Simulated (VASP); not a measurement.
# BP (Cc) in VASP: a series of runs

Runs on BP. Level: LDA. Tasks: single point.

All numbers are computed with VASP 6.6.1; they aren't measurements. Logs are shortened: lines on timing, memory, paths and dates and some standing lists are left out, and cuts for length are marked.

## Step 1: The cell of the first run

Symmetry: Cc, No. 9, monoclinic system. Conventional cell: a = 3.188 Å, b = 5.522 Å, c = 5.290 Å, α = 90.00°, β = 90.86°, γ = 90.00°. B (site symmetry 1) has 4 P at 1.95 to 1.98 Å as nearest neighbours. P (site symmetry 1) is surrounded by 4 B at 1.95 to 1.98 Å.

The cell comes from a database or a generator and needn't be the stable form of this composition.

## Step 2: Single point, LDA (strain +0.0150 x Voigt [0, 0, 0, 0, 1, 0], atoms carried along)

The input, INCAR:

```
SYSTEM = BP
ALGO = Fast
EDIFF = 1E-7
ENCUT = 520
ISIF = 2
ISMEAR = 0
LASPH = .TRUE.
LCHARG = .FALSE.
LREAL = .FALSE.
LWAVE = .FALSE.
NBANDS = 16
NELM = 100
PREC = Accurate
SIGMA = 0.05
```

The input, KPOINTS:

```
k-points
0
G
  12 12 6
  0 0 0
```

The input, POSCAR:

```
BP
1.0
    3.1883156361      0.0000000000      0.0239123673
   -1.5941578181      2.7611623362     -0.0119561836
    0.0396755515      0.0000000000      5.2900735300
B P
2 2
Direct
    0.6666666667      0.3333333333      0.5004073400
    0.3333333333      0.6666666667      0.0004073400
    0.6666666667      0.3333333333      0.8745926600
    0.3333333333      0.6666666667      0.3745926600
```

Potentials or basis: VASP PAW LDA potentials, release 64 (B, P).

On the command line:

```console
$ cat potpaw_LDA.64/B/POTCAR potpaw_LDA.64/P/POTCAR > POTCAR
$ mpirun -np 1 vasp_std > vasp.out
```

OUTCAR:

```text
SYSTEM = BP
   EDIFF = 1E-7
   ENCUT = 520
   ISIF = 2
   ISMEAR = 0
   LASPH = .TRUE.
   LREAL = .FALSE.
   NELM = 100
   PREC = Accurate

 ion  position               nearest neighbor table
   1  0.667  0.333  0.500-   4 1.95   4 1.96   4 1.97   3 1.98
   2  0.333  0.667  0.000-   3 1.95   3 1.96   3 1.97   4 1.98
   3  0.667  0.333  0.875-   2 1.95   2 1.96   2 1.97   1 1.98
   4  0.333  0.667  0.375-   1 1.95   1 1.96   1 1.97   2 1.98

  LATTYP: Found a base centered monoclinic cell.
 ALAT       =     3.1884053062
 B/A-ratio  =     1.7320020957
 C/A-ratio  =     1.6592063440
 COS(beta)  =    -0.0149991563

  Lattice vectors:

 A1 = (  -1.5941578181,   2.7611623362,  -0.0119561836)
 A2 = (  -1.5941578180,  -2.7611623362,  -0.0119561837)
 A3 = (   0.0396755515,   0.0000000000,   5.2900735300)

Analysis of symmetry for initial positions (statically):
=====================================================================
 Subroutine PRICEL returns:
 Original cell was already a primitive cell.

 Routine SETGRP: Setting up the symmetry group for a
 base centered monoclinic supercell.

 Subroutine GETGRP returns: Found  2 space group operations
 (whereof  1 operations were pure point group operations)
 out of a pool of  4 trial point group operations.

The static configuration has the point symmetry C_1 .
 The point group associated with its full space group is C_1h.

Analysis of symmetry for dynamics (positions and initial velocities):
=====================================================================
 Subroutine PRICEL returns:
 Original cell was already a primitive cell.

 Routine SETGRP: Setting up the symmetry group for a
 base centered monoclinic supercell.

 Subroutine GETGRP returns: Found  2 space group operations
 (whereof  1 operations were pure point group operations)
 out of a pool of  4 trial point group operations.

The dynamic configuration has the point symmetry C_1 .
 The point group associated with its full space group is C_1h.

 Subroutine INISYM returns: Found  2 space group operations
 (whereof  1 operations are pure point group operations),
 and found     1 'primitive' translations

----------------------------------------------------------------------------------------

                                     Primitive cell

  volume of cell :      46.5683

  direct lattice vectors                    reciprocal lattice vectors
     3.188315636  0.000000000  0.023912367     0.313662876  0.181083160 -0.002352472
    -1.594157818  2.761162336 -0.011956184     0.000000000  0.362166319  0.000000000
     0.039675552  0.000000000  5.290073530    -0.001417829 -0.000000000  0.189043923

  length of vectors
     3.188405306  3.188338054  5.290222311     0.362189239  0.362166319  0.189049240

  position of ions in fractional coordinates (direct lattice)
     0.666666667  0.333333333  0.500407340
     0.333333333  0.666666667  0.000407340
     0.666666667  0.333333333  0.874592660
     0.333333333  0.666666667  0.374592660

  ion indices of the primitive-cell ions
   primitive index   ion index
                 1           1
                 2           2
                 3           3
                 4           4

----------------------------------------------------------------------------------------

 KPOINTS: k-points

Automatic generation of k-mesh.
 Grid dimensions read from file:
 generate k-points for:   12   12    6

 Generating k-lattice:

  Cartesian coordinates                     Fractional coordinates (reciprocal lattice)
     0.026138573  0.015090263 -0.000196039     0.083333333  0.000000000 -0.000000000
     0.000000000  0.030180527  0.000000000     0.000000000  0.083333333  0.000000000
    -0.000236305 -0.000000000  0.031507321     0.000000000 -0.000000000  0.166666667

  Length of vectors
     0.030182437  0.030180527  0.031508207

  Shift w.r.t. Gamma in fractional coordinates (k-lattice)
     0.000000000  0.000000000  0.000000000

 Subroutine IBZKPT returns following result:
 ===========================================

 Found    242 irreducible k-points:

 Following reciprocal coordinates:
            Coordinates               Weight
  0.000000  0.000000  0.000000      1.000000
  0.083333  0.000000 -0.000000      4.000000
  0.166667  0.000000 -0.000000      4.000000
  0.250000 -0.000000  0.000000      4.000000
  0.333333 -0.000000 -0.000000      4.000000
  0.416667 -0.000000  0.000000      4.000000
[... 16 lines left out ...]
  0.333333  0.166667 -0.000000      4.000000
  0.416667  0.166667  0.000000      4.000000
 [... further k-points ...]
   k-points           NKPTS =    242   k-points in BZ     NKDIM =    242   number of bands    NBANDS=     16
   number of dos      NEDOS =    301   number of ions     NIONS =      4
   total plane-waves  NPLWV =  23040
   dimension x,y,z NGX =    24 NGY =   24 NGZ =   40
   dimension x,y,z NGXF=    48 NGYF=   48 NGZF=   80
   ions per type =               2   2
   NGX,Y,Z   is equivalent  to a cutoff of  12.51, 12.51, 12.57 a.u.
   NGXF,Y,Z  is equivalent  to a cutoff of  25.03, 25.03, 25.14 a.u.
 SYSTEM =  BP
   PREC   = accura    normal or accurate (medium, high low for compatibility)
   ISTART =      0    job   : 0-new  1-cont  2-samecut
   ICHARG =      2    charge: 1-file 2-atom 10-const
   ISPIN  =      1    spin polarized calculation?
   LNONCOLLINEAR =      F non collinear calculations
   LSORBIT =      F    spin-orbit coupling
   LASPH  =      T    aspherical Exc in radial PAW
   ENCUT  =  520.0 eV  38.22 Ry    6.18 a.u.   5.93  5.93  9.84*2*pi/ulx,y,z
   NELM   =    100;   NELMIN=  2; NELMDL= -5     # of ELM steps
   EDIFF  = 0.1E-06   stopping-criterion for ELM
   LREAL  =      F    real-space projection
   EDIFFG = 0.1E-05   stopping-criterion for IOM
   NSW    =      0    number of steps for IOM
   IBRION =     -1    ionic relax: 0-MD 1-quasi-New 2-CG
   NFREE  =      0    steps in history (QN), initial steepest desc. (CG)
   ISIF   =      2    stress and relaxation
   ISYM   =      2    0-nonsym 1-usesym 2-fastsym
   POTIM  = 0.5000    time-step for ionic-motion
   TEBEG  =    0.0;   TEEND  =   0.0 temperature during run
   PSTRESS=    0.0 pullay stress
   NELECT =      16.0000    total number of electrons
   NUPDOWN=      -1.0000    fix difference up-down
   EMIN   =  10.00;   EMAX   =-10.00  energy-range for DOS
   EFERMI =   0.00;   METHOD = LEGACY
   ISMEAR =     0;   SIGMA  =   0.05  broadening in eV -4-tet -1-fermi 0-gaus
   EFERMI_NEDOS =   21; number of points for ismear=-14 and -15
   IALGO  =     68    algorithm
   IMIX   =      4    mixing-type and parameters
     AMIX     =   0.40;   BMIX     =  1.00
     AMIX_MAG =   1.60;   BMIX_MAG =  1.00
  volume/ion in A,a.u.               =      11.64        78.56
  Fermi-wavevector in a.u.,A,eV,Ry     =   1.146616  2.166790 17.887963  1.314728
  Thomas-Fermi vector in A             =   2.283300
   LORBIT       =      0    0 simple, 1 ext, 2 COOP (PROOUT), +10 PAW based schemes
   GGA     = CA    functional components
   LHFCALC =     F    Hartree Fock is set to
   AEXX    =    0.0000 exact exchange contribution
   IVDW    =     0    specifies the selected vdW correction
   LEPSILON=     F    determine dielectric tensor
   LRPA    =     F    only Hartree local field effects (RPA)
 non-spin polarized calculation
 RMM-DIIS sequential band-by-band and
 Gauss-broadening in eV      SIGMA  =   0.05
  energy-cutoff  :      520.00
  volume of cell :       46.57
 maximum number of plane-waves:      1278
   NGX = 11   NGY = 11   NGZ = 19

 number of electron      16.0000001 magnetization

 Free energy of the ion-electron system (eV)
  ---------------------------------------------------
  ext. energy  EPLUGINS =         0.00000000
  ---------------------------------------------------
  free energy    TOTEN  =       -28.73620609 eV

  energy without entropy =      -28.73620609  energy(sigma->0) =      -28.73620609

 E-fermi :   8.0398     XC(G=0): -11.0980

 val. band max:        7.7572669640   @ k =   0.0000   0.0000   0.0000
 cond. band min:       8.6571981034   @ k =   0.3333   0.3333  -0.0000
 fundamental gap:      0.8999311394
 Fermi energy:         8.0397818627

 k-point     1 :       0.0000    0.0000    0.0000
  band No.  band energies     occupation
      1      -7.9878      2.00000
      2      -4.7424      2.00000
      3      -1.6039      2.00000
      4       5.6388      2.00000
      5       5.6395      2.00000
      6       7.3054      2.00000
[... 8 lines left out ...]
     15      15.5224      0.00000
     16      17.0635      0.00000

 k-point     2 :       0.0833    0.0000   -0.0000
  band No.  band energies     occupation
      1      -7.8753      2.00000
      2      -4.6384      2.00000
      3      -1.5058      2.00000
      4       4.9033      2.00000
      5       5.3899      2.00000
      6       7.0832      2.00000
[... 8 lines left out ...]
     15      15.8635      0.00000
     16      16.2126      0.00000

 k-point     3 :       0.1667    0.0000   -0.0000
  band No.  band energies     occupation
      1      -7.5400      2.00000
      2      -4.3328      2.00000
      3      -1.2212      2.00000
      4       3.3742      2.00000
      5       4.8401      2.00000
      6       5.8000      2.00000
[... 8 lines left out ...]
     15      15.0364      0.00000
     16      16.9543      0.00000

 k-point     4 :       0.2500   -0.0000    0.0000
  band No.  band energies     occupation
      1      -6.9907      2.00000
      2      -3.8520      2.00000
      3      -0.8019      2.00000
      4       1.7618      2.00000
      5       4.2141      2.00000
      6       4.2717      2.00000
[... 8 lines left out ...]
     15      16.3228      0.00000
     16      17.3671      0.00000
[... 324 lines left out ...]
 k-point    22 :       0.2500    0.1667    0.0000
  band No.  band energies     occupation
      1      -5.9351      2.00000
      2      -3.0781      2.00000
      3      -0.4834      2.00000
      4       0.9760      2.00000
      5       2.1266      2.00000
      6       2.7445      2.00000
[... 8 lines left out ...]
     15      16.6054      0.00000
     16      17.1126      0.00000

 k-point    23 :       0.3333    0.1667   -0.0000
  band No.  band energies     occupation
      1      -5.0838      2.00000
      2      -2.9567      2.00000
      3      -0.6949      2.00000
      4       1.0947      2.00000
      5       1.4743      2.00000
      6       1.9909      2.00000
[... 8 lines left out ...]
     15      16.4957      0.00000
     16      17.3115      0.00000

 k-point    24 :       0.4167    0.1667    0.0000
  band No.  band energies     occupation
      1      -4.5069      2.00000
      2      -3.2922      2.00000
      3      -0.4852      2.00000
      4       0.6879      2.00000
      5       1.3052      2.00000
      6       2.1467      2.00000
[... 8 lines left out ...]
     15      17.0311      0.00000
     16      18.0985      0.00000

 [... further k-points ...]

------------------------ aborting loop because EDIFF is reached ----------------------------------------

  FORCE on cell =-STRESS in cart. coord.  units (eV):
  Direction    XX          YY          ZZ          XY          YZ          ZX
  --------------------------------------------------------------------------------------
  -------------------------------------------------------------------------------------
  Total       -1.3879221     -1.3899382     -1.4022847      0.0000000     -0.0000000     -0.6353437
  in kB      -47.7512927    -47.8206589    -48.2454362      0.0000000     -0.0000000    -21.8589256
  external PRESSURE =     -47.9391293 kB  Pullay stress =       0.0000000 kB

 VOLUME and BASIS-vectors are now :
 -----------------------------------------------------------------------------
  energy-cutoff  :      520.00
  volume of cell :       46.57
      direct lattice vectors                 reciprocal lattice vectors
     3.188315636  0.000000000  0.023912367     0.313662876  0.181083160 -0.002352472
    -1.594157818  2.761162336 -0.011956184     0.000000000  0.362166319  0.000000000
     0.039675552  0.000000000  5.290073530    -0.001417829 -0.000000000  0.189043923

 POSITION                                       TOTAL-FORCE (eV/Angst)
 -----------------------------------------------------------------------------------
      1.61401      0.92039      2.65915        -0.081531     -0.002717     -0.005034
      0.00002      1.84077      0.00215        -0.081531      0.002717     -0.005034
      1.62886      0.92039      4.63862         0.081531     -0.002904      0.005034
      0.01486      1.84077      1.98162         0.081531      0.002904      0.005034
 -----------------------------------------------------------------------------------
    total drift:                               -0.000127      0.000000     -0.000127

  FREE ENERGIE OF THE ION-ELECTRON SYSTEM (eV)
  ---------------------------------------------------
  free  energy   TOTEN  =       -28.7362060877 eV

  energy  without entropy=      -28.7362060877  energy(sigma->0) =      -28.73620609
```

Wall time 2.8 min (1 thread of AMD EPYC 7R13 (Zen 3), shared host); peak memory 0.22 GiB.

What came out:

* Free energy: -28.7362 eV
* Pressure: -4.8 GPa
* Largest force: 0.082 eV/Å
* Band gap on the k mesh: 0.90 eV, indirect (least direct gap 2.71 eV)

Forces on the atoms (eV/Å):
```
B   -0.082 -0.003 -0.005
B   -0.082  0.003 -0.005
P    0.082 -0.003  0.005
P    0.082  0.003  0.005
```

A k mesh can miss the band edges.

## Step 3: Single point, LDA (strain +0.0050 x Voigt [0, 0, 0, 0, 1, 0], atoms carried along)

The input, INCAR:

```
PREC = Accurate
ENCUT = 520
EDIFF = 1E-6
ISMEAR = 0
SIGMA = 0.05
LREAL = F
LASPH = T
NELM = 100
ALGO = Fast
ISIF = 2
LWAVE = F
LCHARG = F
NBANDS = 16
```

The input, KPOINTS:

```
Automatic mesh
0
Gamma
  12 12 6
```

The input, POSCAR:

```
BP
1.0
    3.1883156361      0.0000000000      0.0079707891
   -1.5941578181      2.7611623362     -0.0039853945
    0.0132251838      0.0000000000      5.2900735300
B P
2 2
Direct
    0.6666666667      0.3333333333      0.5004073400
    0.3333333333      0.6666666667      0.0004073400
    0.6666666667      0.3333333333      0.8745926600
    0.3333333333      0.6666666667      0.3745926600
```

Potentials or basis: VASP PAW LDA potentials, release 64 (B, P).

On the command line:

```console
$ cat potpaw_LDA.64/B/POTCAR potpaw_LDA.64/P/POTCAR > POTCAR
$ mpirun -np 1 vasp_std > vasp.out
```

Wall time 2.6 min (1 thread of AMD EPYC 7R13 (Zen 3), shared host); peak memory 0.22 GiB.

The run converged. Its results:

| Item | Value |
| --- | --- |
| Free energy | -28.7404 eV |
| Pressure | -4.8 GPa |
| Largest force | 0.028 eV/Å |
| Band gap on the k mesh | 0.90 eV, indirect (least direct gap 2.72 eV) |

Forces on the atoms (eV/Å):
```
B   -0.027  0.000 -0.006
B   -0.027  0.000 -0.006
P    0.027  0.000  0.006
P    0.027  0.000  0.006
```

Stress tensor (GPa, compression positive):
```
-4.78  0.00 -0.73
 0.00 -4.78  0.00
-0.73  0.00 -4.82
```

Levels at points of the mesh, in eV from the valence-band top:
| k point | band 4 | band 5 | band 6 | band 7 | band 8 | band 9 | band 10 | band 11 | band 12 | band 13 |
| --- | --- | --- | --- | --- | --- | --- | --- | --- | --- | --- |
| (0.00, 0.00, 0.00) | -2.11 | -2.11 | -0.44 | 0.00 | 0.00 | 2.72 | 2.72 | 3.17 | 3.22 | 5.74 |
| (0.50, 0.00, 0.00) | -7.22 | -6.41 | -4.35 | -4.26 | -2.06 | 1.12 | 3.70 | 4.44 | 4.66 | 6.38 |
| (0.00, 0.50, 0.00) | -7.22 | -6.41 | -4.35 | -4.26 | -2.06 | 1.12 | 3.70 | 4.43 | 4.67 | 6.39 |
| (0.00, 0.00, 0.50) | -5.23 | -1.30 | -1.30 | -1.27 | -1.27 | 3.67 | 3.67 | 4.11 | 4.11 | 4.14 |
| (0.50, 0.00, 0.50) | -8.99 | -3.45 | -3.44 | -3.36 | -3.29 | 2.11 | 2.12 | 2.61 | 2.70 | 7.76 |
| (0.00, 0.50, 0.50) | -9.00 | -3.44 | -3.44 | -3.33 | -3.33 | 2.11 | 2.11 | 2.66 | 2.66 | 7.76 |

A k mesh can miss the band edges.
